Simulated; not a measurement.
Here is a calculation.

File input.yaml:

```yaml
crystal:
  lattice:
    - [1.4021288975, 0.8095194964, 6.9742947559]
    - [-1.4021288975, 0.8095194964, 6.9742947559]
    - [0.0, -1.6190389928, 6.9742947559]
  atoms:
    - { symbol: Ni, position: [0.0, 0.0, 0.0], spin: 1.0 }
    - { symbol: O, position: [0.378789, 0.378789, 0.378789] }
    - { symbol: O, position: [0.621211, 0.621211, 0.621211] }
kpoints:
  mp_grid: { grid: [11, 11, 11] }
  band_path:
    path: [[0.0, 0.0, 0.0], [0.5, 0.0, 0.0], [0.5, 0.175648454, -0.175648454]]
    npoints: 10
scf:
  occupations: { method: fermi_dirac, width: 0.05 }
hamiltonian:
  xc: r2scan
  pseudopotentials: { kind: all_electron, lapw: { basis_error: 0.002 } }
magnetization:
  spin_polarized: true
output:
  forces: true
  stress: true
  eigenvalues: true
```

Potentials or basis: all-electron LAPW, scalar-relativistic.

The run is started by

```sh
$ dft run input.yaml --threads 4 --pin off --max-ram 12288MiB --backend cpu --events-out ev --progress --plain --runs-dir out
```

(1) Predict the largest force.

(2) Predict the absolute moment.

(3) Predict the band gap on the k mesh.

(4) Predict the band gap along the path.

Results:

(1) 0.453 eV/Å.

(2) 0.00 μB per cell.

(3) 1.78 eV, indirect (least direct gap 2.02 eV).

(4) 1.81 eV, indirect (least direct gap 2.01 eV).

Caveat: the starting moments weren't kept.

Cost: the r2SCAN band structure behind this (3 atoms in its input) took 60 s of wall time on 4 threads of Arm Neoverse V2, with a peak memory of 1.3 GiB. The host was shared with other jobs. The program was a development build.
